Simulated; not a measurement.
InCl: levels along high-symmetry lines

```
In Cl
1.0
     2.16344   -6.10764    0.00000
     2.16344    6.10764    0.00000
     0.00000    0.00000    4.43370
In Cl
2 2
Direct
  0.39030 0.60970 0.75000
  0.60970 0.39030 0.25000
  0.84043 0.15957 0.25000
  0.15957 0.84043 0.75000
```

Atom numbers follow the list: In1, In2, Cl3, Cl4.

The conventional cell has a = 4.327 Å, b = 12.215 Å, c = 4.434 Å, α = 90.00°, β = 90.00°, γ = 90.00°. Around In (atom 1) lie 5 Cl at 2.82 to 3.16 Å. Cl (atom 3) has 5 In at 2.82 to 3.16 Å as nearest neighbours.

Structure from Materials Project entry mp-571555 (possibly hypothetical), not relaxed further.

No spin–orbit coupling, which matters for the heavy atoms here.

Theory: DFT, r2SCAN, all-electron LAPW, scalar-relativistic.

Numerical set-up: a Γ-centred 6×6×6 k mesh, Fermi–Dirac smearing of 0.03 eV, basis error target 1 meV/atom, no spin polarisation.

Points in fractions of the reciprocal vectors of this cell: Γ (0, 0, 0), Y (-0.5, 0.5, 0), C0 (-0.281, 0.719, 0), Σ0 (0.281, 0.281, 0), Z (0, 0, 0.5), A0 (0.281, 0.281, 0.5), E0 (-0.281, 0.719, 0.5), T (-0.5, 0.5, 0.5). The path joins them by straight lines in the order Γ–Y–C0–Σ0–Γ–Z–A0–E0–T; legs that retrace an earlier one aren't tabulated. Energies are in eV from the top of the valence band.

(1) Metal or insulator at this level of theory?

(2) Tabulate bands 33 to 39, counted from the lowest band of the run, along the path.

Results:

(1) An insulator or semiconductor: gap 1.34 eV.

(2) 
```json
{"k (1/Å)": "0.00", "point": "Γ", "band 33": "-3.86", "band 34": "-3.30", "band 35": "-3.23", "band 36": "-1.07", "band 37": "3.67", "band 38": "4.43", "band 39": "4.44"}
{"k (1/Å)": "0.13", "point": "", "band 33": "-3.89", "band 34": "-3.28", "band 35": "-3.25", "band 36": "-1.09", "band 37": "3.50", "band 38": "4.31", "band 39": "4.51"}
{"k (1/Å)": "0.26", "point": "", "band 33": "-3.30", "band 34": "-3.23", "band 35": "-3.23", "band 36": "-1.17", "band 37": "3.05", "band 38": "4.09", "band 39": "4.71"}
{"k (1/Å)": "0.39", "point": "", "band 33": "-3.35", "band 34": "-3.19", "band 35": "-2.47", "band 36": "-1.38", "band 37": "2.54", "band 38": "3.90", "band 39": "4.96"}
{"k (1/Å)": "0.51", "point": "Y", "band 33": "-3.37", "band 34": "-3.18", "band 35": "-1.84", "band 36": "-1.79", "band 37": "2.31", "band 38": "3.83", "band 39": "5.10"}
{"k (1/Å)": "0.67", "point": "", "band 33": "-3.36", "band 34": "-3.25", "band 35": "-1.88", "band 36": "-1.54", "band 37": "2.40", "band 38": "3.70", "band 39": "4.41"}
{"k (1/Å)": "0.83", "point": "", "band 33": "-3.32", "band 34": "-3.31", "band 35": "-1.97", "band 36": "-1.02", "band 37": "2.67", "band 38": "3.41", "band 39": "3.51"}
{"k (1/Å)": "0.99", "point": "", "band 33": "-3.30", "band 34": "-3.30", "band 35": "-2.04", "band 36": "-0.44", "band 37": "2.55", "band 38": "3.13", "band 39": "3.17"}
{"k (1/Å)": "1.15", "point": "C0", "band 33": "-3.36", "band 34": "-3.27", "band 35": "-1.97", "band 36": "-0.03", "band 37": "1.86", "band 38": "2.62", "band 39": "3.03"}
{"k (1/Å)": "1.29", "point": "", "band 33": "-3.37", "band 34": "-3.35", "band 35": "-1.92", "band 36": "-0.03", "band 37": "1.76", "band 38": "2.60", "band 39": "3.07"}
{"k (1/Å)": "1.42", "point": "", "band 33": "-3.43", "band 34": "-3.36", "band 35": "-1.89", "band 36": "-0.06", "band 37": "1.76", "band 38": "2.61", "band 39": "3.10"}
{"k (1/Å)": "1.56", "point": "", "band 33": "-3.37", "band 34": "-3.35", "band 35": "-1.92", "band 36": "-0.03", "band 37": "1.76", "band 38": "2.60", "band 39": "3.07"}
{"k (1/Å)": "1.70", "point": "Σ0", "band 33": "-3.36", "band 34": "-3.27", "band 35": "-1.97", "band 36": "-0.03", "band 37": "1.86", "band 38": "2.62", "band 39": "3.03"}
{"k (1/Å)": "1.90", "point": "", "band 33": "-3.28", "band 34": "-3.26", "band 35": "-1.84", "band 36": "-0.15", "band 37": "1.43", "band 38": "2.91", "band 39": "3.26"}
{"k (1/Å)": "2.10", "point": "", "band 33": "-3.37", "band 34": "-3.21", "band 35": "-2.13", "band 36": "-0.61", "band 37": "1.86", "band 38": "3.76", "band 39": "3.99"}
{"k (1/Å)": "2.31", "point": "", "band 33": "-3.64", "band 34": "-3.22", "band 35": "-2.80", "band 36": "-0.95", "band 37": "2.90", "band 38": "4.24", "band 39": "4.62"}
{"k (1/Å)": "2.51", "point": "Γ", "band 33": "-3.86", "band 34": "-3.30", "band 35": "-3.23", "band 36": "-1.07", "band 37": "3.67", "band 38": "4.43", "band 39": "4.44"}
{"k (1/Å)": "2.69", "point": "", "band 33": "-3.81", "band 34": "-3.28", "band 35": "-2.93", "band 36": "-1.03", "band 37": "3.62", "band 38": "3.80", "band 39": "4.30"}
{"k (1/Å)": "2.87", "point": "", "band 33": "-3.64", "band 34": "-3.25", "band 35": "-2.38", "band 36": "-0.96", "band 37": "2.72", "band 38": "4.04", "band 39": "4.16"}
{"k (1/Å)": "3.04", "point": "", "band 33": "-3.49", "band 34": "-3.25", "band 35": "-1.82", "band 36": "-1.02", "band 37": "2.28", "band 38": "3.20", "band 39": "3.90"}
{"k (1/Å)": "3.22", "point": "Z", "band 33": "-3.33", "band 34": "-3.33", "band 35": "-1.33", "band 36": "-1.33", "band 37": "2.48", "band 38": "2.48", "band 39": "4.05"}
{"k (1/Å)": "3.43", "point": "", "band 33": "-3.41", "band 34": "-3.41", "band 35": "-1.60", "band 36": "-1.60", "band 37": "2.77", "band 38": "2.77", "band 39": "3.99"}
{"k (1/Å)": "3.63", "point": "", "band 33": "-3.52", "band 34": "-3.52", "band 35": "-2.13", "band 36": "-2.13", "band 37": "3.18", "band 38": "3.18", "band 39": "3.93"}
{"k (1/Å)": "3.83", "point": "", "band 33": "-3.79", "band 34": "-3.79", "band 35": "-2.31", "band 36": "-2.31", "band 37": "3.08", "band 38": "3.08", "band 39": "3.98"}
{"k (1/Å)": "4.04", "point": "A0", "band 33": "-3.65", "band 34": "-3.65", "band 35": "-2.03", "band 36": "-2.03", "band 37": "2.60", "band 38": "2.60", "band 39": "4.17"}
{"k (1/Å)": "4.17", "point": "", "band 33": "-3.78", "band 34": "-3.78", "band 35": "-2.12", "band 36": "-2.12", "band 37": "2.81", "band 38": "2.81", "band 39": "3.98"}
{"k (1/Å)": "4.31", "point": "", "band 33": "-3.90", "band 34": "-3.90", "band 35": "-2.16", "band 36": "-2.16", "band 37": "2.98", "band 38": "2.98", "band 39": "3.79"}
{"k (1/Å)": "4.45", "point": "", "band 33": "-3.78", "band 34": "-3.78", "band 35": "-2.12", "band 36": "-2.12", "band 37": "2.81", "band 38": "2.81", "band 39": "3.98"}
{"k (1/Å)": "4.58", "point": "E0", "band 33": "-3.65", "band 34": "-3.65", "band 35": "-2.03", "band 36": "-2.03", "band 37": "2.60", "band 38": "2.60", "band 39": "4.17"}
{"k (1/Å)": "4.74", "point": "", "band 33": "-3.40", "band 34": "-3.40", "band 35": "-1.66", "band 36": "-1.66", "band 37": "2.22", "band 38": "2.22", "band 39": "4.32"}
{"k (1/Å)": "4.90", "point": "", "band 33": "-3.23", "band 34": "-3.23", "band 35": "-1.33", "band 36": "-1.33", "band 37": "1.98", "band 38": "1.98", "band 39": "4.35"}
{"k (1/Å)": "5.06", "point": "", "band 33": "-3.19", "band 34": "-3.19", "band 35": "-1.21", "band 36": "-1.21", "band 37": "1.97", "band 38": "1.97", "band 39": "4.33"}
{"k (1/Å)": "5.22", "point": "T", "band 33": "-3.26", "band 34": "-3.26", "band 35": "-1.22", "band 36": "-1.22", "band 37": "2.02", "band 38": "2.02", "band 39": "4.38"}
```

The run behind this (4 atoms in its input) took 69 s (wall time) on one thread (processor not recorded). The command was `dft run input.yaml --threads 1 --pin off --max-ram 3072MiB --backend cpu --events-out ev --progress --plain --runs-dir out`. The program was a development build.
